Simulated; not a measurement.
Write the native input for the program that does the following.

```yaml
Task: single point
Functional: PBEsol
Dispersion: D3(BJ)-ATM
Potentials_or_basis: built-in PAW earlier set
Cutoff: "690 eV (not typed: the program's choice for these potentials)"
k_mesh: 6 × 6 × 6
Occupations: fermi-dirac, width 0.05 eV
Spin: no spin polarisation
```

Crystal: HgSe.

```
Hg Se
1.0
    -0.01767    3.03584    3.03189
     3.03270    0.01481    2.99941
     3.06964    3.04030   -0.02214
Hg Se
1 1
Direct
  0.00000 0.00000 0.00000
  0.75000 0.75000 0.75000
```

The cell isn't the ideal one: cell strained at random at fixed volume.

These files were run (other wordings do the same):

input.yaml

```yaml
crystal:
  lattice:
    - [-0.017672, 3.035841, 3.03189]
    - [3.032698, 0.014808, 2.99941]
    - [3.069642, 3.040304, -0.022136]
  atoms:
    - { symbol: Hg, position: [0.0, 0.0, 0.0] }
    - { symbol: Se, position: [0.75, 0.75, 0.75] }
hamiltonian:
  xc: pbesol
  pseudopotentials: { kind: paw, source: dft }
  dispersion: d3bjatm
kpoints:
  mp_grid: { grid: [6, 6, 6] }
scf:
  occupations: { method: fermi_dirac, width: 0.05 }
output:
  forces: true
  stress: true
  eigenvalues: true
```

Potentials or basis: built-in PAW earlier set.

Run with:

```bash
$ dft run input.yaml --threads 1 --pin off --max-ram 2560MiB --backend cpu --events-out ev --progress --plain --runs-dir out
```

It gave:

```yaml
Pressure: 0.1 GPa
Largest_force: 0.113 eV/Å
Band_gap_on_the_k_mesh: none (metal or under the smearing width)
```

Caveat: pairwise dispersion overbinds metals, which lowers pressure and volume; the PAW data sets come from PBE, with cores solved anew for the run's functional, which leaves a small shift of forces and pressure.

It took 23 s on 1 thread of Arm Neoverse V2 (shared host), peak memory 0.53 GiB.
